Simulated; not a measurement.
Input and command of a calculation (plane waves; scalar-relativistic PAW potentials unless the input names others):

```yaml
crystal:
  lattice:
    - [3.2244206304, 0.0, 0.0]
    - [-1.6122103152, 2.7924301784, 0.0]
    - [0.0, 0.0, 16.5295855575]
  atoms:
    - { symbol: W, position: [0.3333333333, 0.6666666667, 0.0] }
    - { symbol: S, position: [0.6666666667, 0.3333333333, 0.9075761491] }
    - { symbol: S, position: [0.6666666667, 0.3333333333, 0.0924238509] }
basis:
  ecutwfc: 420
kpoints:
  mp_grid: { grid: [12, 12, 2] }
hamiltonian:
  xc: pbesol
scf:
  occupations: { method: gaussian, width: 0.05 }
  mixing: { algorithm: anderson, beta: 0.005, ndim: 1 }
  max_iter: 75
output:
  forces: true
  eigenvalues: true
  stress: true
```

```bash
dft run input.yaml --threads 2 --pin off --max-ram 5120MiB --backend cpu --events-out ev --progress --plain --runs-dir out
```

Abridged log:
```
Pseudopotentials: kind: paw
Pseudopotential: W, paw, valence charge 14, recommended cutoff 420 eV (normal)
Pseudopotential: S, paw, valence charge 6, recommended cutoff 420 eV (normal)
Functional definition: PBEsol
Crystal: 3 atoms, lattice volume = 148.832 Å³
Basis set: ecut = 420 eV, 2947 PW (Γ), exchange–correlation on 48×48×240 points (8 copies of the dense FFT grid, shifted against one another)
Bands: 17, of which v1, the nominal top of the filled ones, is band 13 counted from 1 (12 counted from 0)
Symmetry: 12 space group operations
Space group: P-6m2 (ITA 187), of the structure as read, at distance tolerance 5.3e-5 Å
k-points: 38 of 288 (time reversal used)
Initial density: superposition of atomic densities (neutral atoms: chi_scale 0, normalization atom), corrected by the library's trained network
Initial wavefunctions: pseudopotential atomic-orbital guess
Functional: x = pbesol(κ = 0.804, μ = 0.12345679), c = pbesol(β = 0.046)
SCF iter   1: F=—  HF=-12028.999719 eV  |F-HF|=—  |Δ(HF+E_count)|=         —  Δρ=5.39e-3  dr2=9.74e-2  ethr=1.77e-3  ⟨swp⟩=9.0  Hψ=4528  notcnv=0
SCF iter   2: F=—  HF=-12028.999592 eV  |F-HF|=—  |Δ(HF+E_count)|=   1.27e-4  Δρ=5.37e-3  dr2=9.75e-2  ethr=3.75e-4  ⟨swp⟩=1.1  Hψ=956  notcnv=0
SCF iter   3: F=—  HF=-12028.999254 eV  |F-HF|=—  |Δ(HF+E_count)|=   3.38e-4  Δρ=5.31e-3  dr2=9.49e-2  ethr=3.75e-4  ⟨swp⟩=1.0  Hψ=646  notcnv=0
SCF iter   4: F=—  HF=-12028.998872 eV  |F-HF|=—  |Δ(HF+E_count)|=   3.83e-4  Δρ=5.25e-3  dr2=9.22e-2  ethr=3.65e-4  ⟨swp⟩=1.0  Hψ=646  notcnv=0
SCF iter   5: F=—  HF=-12028.998502 eV  |F-HF|=—  |Δ(HF+E_count)|=   3.70e-4  Δρ=5.19e-3  dr2=8.97e-2  ethr=3.55e-4  ⟨swp⟩=1.0  Hψ=646  notcnv=0
SCF iter   6: F=—  HF=-12028.998145 eV  |F-HF|=—  |Δ(HF+E_count)|=   3.57e-4  Δρ=5.13e-3  dr2=8.72e-2  ethr=3.45e-4  ⟨swp⟩=1.0  Hψ=646  notcnv=0
SCF iter   7: F=—  HF=-12028.997801 eV  |F-HF|=—  |Δ(HF+E_count)|=   3.44e-4  Δρ=5.07e-3  dr2=8.47e-2  ethr=3.35e-4  ⟨swp⟩=1.0  Hψ=646  notcnv=0
SCF iter   8: F=—  HF=-12028.997473 eV  |F-HF|=—  |Δ(HF+E_count)|=   3.28e-4  Δρ=5.01e-3  dr2=8.24e-2  ethr=3.26e-4  ⟨swp⟩=1.0  Hψ=646  notcnv=0
   ...
SCF iter  30: F=—  HF=-12028.992513 eV  |F-HF|=—  |Δ(HF+E_count)|=   1.45e-4  Δρ=3.97e-3  dr2=4.49e-2  ethr=1.77e-4  ⟨swp⟩=1.0  Hψ=646  notcnv=0
SCF iter  31: F=—  HF=-12028.992371 eV  |F-HF|=—  |Δ(HF+E_count)|=   1.42e-4  Δρ=3.93e-3  dr2=4.37e-2  ethr=1.73e-4  ⟨swp⟩=1.0  Hψ=646  notcnv=0
SCF iter  32: F=—  HF=-12028.992184 eV  |F-HF|=—  |Δ(HF+E_count)|=   1.87e-4  Δρ=3.89e-3  dr2=4.25e-2  ethr=3.85e-6  ⟨swp⟩=2.8  Hψ=2768  notcnv=0
Mixer restart at iter 32: flushing history
iteration 32: the SCF's residuals had fallen too slowly under its mixing. It goes on by minimising its free energy, and can end on another state than longer mixing would; under `scf.algorithm: density_mixing` no SCF does so, but by `scf.convergence.dm_fallback`
SCF iter  33: F=—  HF=-12028.993370 eV  |F-HF|=—  |Δ(HF+E_count)|=   1.19e-3  Δρ=7.65e-4  dr2=1.79e-3  ethr=3.85e-6  ⟨swp⟩=4.8  Hψ=7055  notcnv=0
SCF iter  34: F=—  HF=-12028.992772 eV  |F-HF|=—  |Δ(HF+E_count)|=   5.98e-4  Δρ=2.13e-4  dr2=9.17e-5  ethr=3.85e-6  ⟨swp⟩=4.0  Hψ=3952  notcnv=0
SCF iter  35: F=—  HF=-12028.992741 eV  |F-HF|=—  |Δ(HF+E_count)|=   3.14e-5  Δρ=1.68e-5  dr2=4.41e-7  ethr=3.53e-7  ⟨swp⟩=3.0  Hψ=2456  notcnv=0
SCF iter  36: F=-12028.992740 eV  HF=-12028.992740 eV  |F-HF|=1.28e-8  |Δ(HF+E_count)|=   1.35e-7  Δρ=2.20e-6  dr2=1.66e-8  ethr=3.85e-10  ⟨swp⟩=4.4  Hψ=3075  notcnv=0
SCF iter  37: F=-12028.992740 eV  HF=-12028.992740 eV  |F-HF|=1.28e-8  |Δ(HF+E_count)|=  1.82e-12  Δρ=2.20e-6  dr2=1.66e-8  ethr=6.37e-11  ⟨swp⟩=3.2  Hψ=3186  notcnv=0
SCF 1 converged in 37 iterations: F = -12028.992740 eV  dr2 = 1.66e-8
SCF converged after 37 iterations
Free energy (F): -12028.992740 eV
Harris-Foulkes:  -12028.992740 eV  (|F-HF|=1.28e-8)
Internal energy: -12028.992740 eV  (E = F + TS)
E sigma→0 (E₀):  -12028.992740 eV
Fermi energy:    1.054493 eV
--- Forces (eV/Å), atoms counted from 1 ---
  atom   1  W      0.00000000     0.00000000     0.00000000
  atom   2  S      0.00000000     0.00000000    -0.22911601
  atom   3  S      0.00000000     0.00000000     0.22911601
--- Stress (GPa, compression-positive) ---
       -2.280536       0.000000       0.000000
        0.000000      -2.280536       0.000000
        0.000000       0.000000       0.753620
  P = ⅓ Tr σ = -1.2692 GPa (-12.692 kbar)
```

One setting here is unusual or wrong in general: mixing far too weak (scf.mixing: not typed → {"algorithm": "anderson", "beta": 0.005, "ndim": 1}). For this cell it did little harm to the result: the run converged in 37 SCF iterations (reference: 7) with an energy at zero smearing within 0.01 meV/atom of the reference's, pressure -1.27 GPa, largest force 0.229 eV/Å, gap on the mesh 1.31 eV. A reference run from the same start on usual settings converged with pressure -1.27 GPa, largest force 0.229 eV/Å, gap on the mesh 1.31 eV.

The run took 22 s on 2 threads of Arm Neoverse V1, on a shared host, peak memory 0.48 GiB.